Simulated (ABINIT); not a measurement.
The system is NaTiO2.

```
Ti Na O
1.0
     1.50659    0.86983    5.39905
    -1.50659    0.86983    5.39905
     0.00000   -1.73966    5.39905
Ti Na O
1 1 2
Direct
  0.50000 0.50000 0.50000
  0.00000 0.00000 0.00000
  0.23620 0.23620 0.23620
  0.76380 0.76380 0.76380
```

The cell comes from a database or a generator and needn't be the stable form of this composition.

Base run:

| Quantity | Value |
| --- | --- |
| Program | ABINIT 10.8.3 (patched build) |
| Functional | PBE |
| Potentials or basis | PseudoDojo NC SR PBE v0.4.1 standard |
| Cutoff | 1197 eV |
| k mesh | 10 × 10 × 10 |
| Occupations | fermi-dirac, width 0.05 eV |
| Spin | no spin polarisation |

Its results: band gap on the k mesh none (metal or under the smearing width); pressure 1.6 GPa; largest force 0.162 eV/Å.

The run is repeated on the same cell with these changes: potentials or basis from PseudoDojo NC SR PBE v0.4.1 standard to SG15 NC PBE v1.2; cutoff from 1197 eV to 1143 eV. What comes out?

Band gap on the k mesh none (metal or under the smearing width); pressure 2.0 GPa; largest force 0.198 eV/Å.

Caveats: an odd number of electrons without spin polarisation forces a metal; a magnetic or distorted state may lie lower; semilocal functionals often make such compounds metallic where correlation or magnetic order opens a gap, which also shifts bond lengths.

Of two timed runs behind this (PBE single point; inputs of 4 atoms), the shorter took 12 min of wall time and the longer 13 min, on one thread of Arm Neoverse V2. Launch command: `abinit run.abi > log 2>&1`. The hosts were shared, so the times are rough.
